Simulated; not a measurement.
# TlI: energy from the work of forces and stress

```
CELL_PARAMETERS angstrom
2.29100 -6.46000 0.00000
2.29100 6.46000 0.00000
0.00000 0.00000 5.25100
ATOMIC_POSITIONS crystal
Tl 0.60800 0.39200 0.25000
Tl 0.39200 0.60800 0.75000
I 0.86670 0.13330 0.25000
I 0.13330 0.86670 0.75000
```

All numbers below come from an electronic-structure code, DFT PBE, scalar-relativistic, plane waves, PAW.

Plane waves to 420 eV, a k mesh through Γ of 6×6×6 on the computed 4-atom cell and Gaussian smearing (0.02 eV); no spin polarisation.

At the start the stress (GPa, compression positive, xx yy zz yz xz xy) is 1.18 1.12 1.16 0.00 0.00 0.00 and the forces (eV/Å) are Tl1 (0.00, -0.01, 0.00); Tl2 (0.00, 0.01, 0.00); I3 (0.00, 0.01, 0.00); I4 (0.00, -0.01, 0.00). Each variant moves atoms by u and then strains the cell by ε, so an atom ends at (r + u)(1 + ε); shears are tensor components, each standing twice in ε. The starting volume is 155.43 Å³.

Variant 1: strain (xx yy zz yz xz xy, %) 0.17 -3.54 -7.69 0.00 0.00 -3.52, moves (Å) Tl1 (0.078, -0.019, 0.041); Tl2 (-0.078, 0.019, 0.041); I3 (0.073, -0.069, -0.041); I4 (-0.073, 0.069, -0.041). There the stress is 4.64 3.84 5.37 0.00 0.00 0.19 GPa and the forces (eV/Å) are Tl1 (-0.20, 0.07, -0.13); Tl2 (0.20, -0.07, -0.13); I3 (-0.20, 0.23, 0.13); I4 (0.20, -0.23, 0.13).

Variant 2: strain (xx yy zz yz xz xy, %) -5.37 -3.39 -1.85 0.00 0.00 -2.00, moves (Å) Tl1 (-0.024, 0.040, 0.000); Tl2 (0.024, -0.040, 0.000); I3 (0.026, -0.066, 0.000); I4 (-0.026, 0.066, 0.000). There the stress is 4.30 3.41 4.38 0.00 0.00 0.20 GPa and the forces (eV/Å) are Tl1 (0.00, -0.06, 0.00); Tl2 (0.00, 0.06, 0.00); I3 (0.03, 0.22, 0.00); I4 (-0.03, -0.22, 0.00).

Variant 3: strain (xx yy zz yz xz xy, %) -1.10 0.64 -0.62 0.00 0.00 -0.90, moves (Å) Tl1 (-0.034, 0.006, 0.000); Tl2 (0.034, -0.006, 0.000); I3 (-0.022, -0.009, 0.000); I4 (0.022, 0.009, 0.000). There the stress is 1.64 1.00 1.64 0.00 0.00 0.11 GPa and the forces (eV/Å) are Tl1 (0.05, -0.03, 0.00); Tl2 (-0.05, 0.03, 0.00); I3 (0.06, 0.06, 0.00); I4 (-0.06, -0.06, 0.00).

Variant 4: strain (xx yy zz yz xz xy, %) 10.08 -0.82 2.98 0.00 0.00 0.00, moves (Å) Tl1 (0.000, -0.057, 0.000); Tl2 (0.000, 0.057, 0.000); I3 (0.000, -0.063, 0.000); I4 (0.000, 0.063, 0.000). There the stress is -1.27 0.36 -0.70 0.00 0.00 0.00 GPa and the forces (eV/Å) are Tl1 (0.00, -0.05, 0.00); Tl2 (0.00, 0.05, 0.00); I3 (0.00, 0.06, 0.00); I4 (0.00, -0.06, 0.00).

Estimate each change of free energy from forces and stresses by the trapezoid rule along the path (r + tu)(1 + tε), t from 0 to 1, and compare with the computed change.

The derivative of the energy along the path is −F·u(1 + tε) for the atoms and −V σ(1 + tε)⁻¹ : ε for the cell, with F, σ and V taken at t (σ positive in compression; 1 eV/Å³ = 160.2 GPa). Averaging t = 0 and t = 1 gives, in meV per atom:
```tsv
variant	work on atoms	work on cell	sum	computed
1	14.8	80.7	95.5	87.6
2	4.2	64.8	68.9	65.4
3	0.9	4.5	5.5	5.4
4	0.2	1.5	1.7	6.1
```

The rule is exact for a quadratic energy surface and overshoots a term ct³ by c/2, so the difference between the last two columns measures the net anharmonic part along the path (terms of opposite sign can cancel, and the finite basis adds a little): 1 to 72 % here.

Spin–orbit coupling is left out, which can shift energies with elements as heavy as these.

Run times: 5 timed runs behind this (PBE single point; inputs of 4 atoms) took 29 to 50 s of wall time each (median 32 s), on one thread (processor not recorded). The program was a development build.
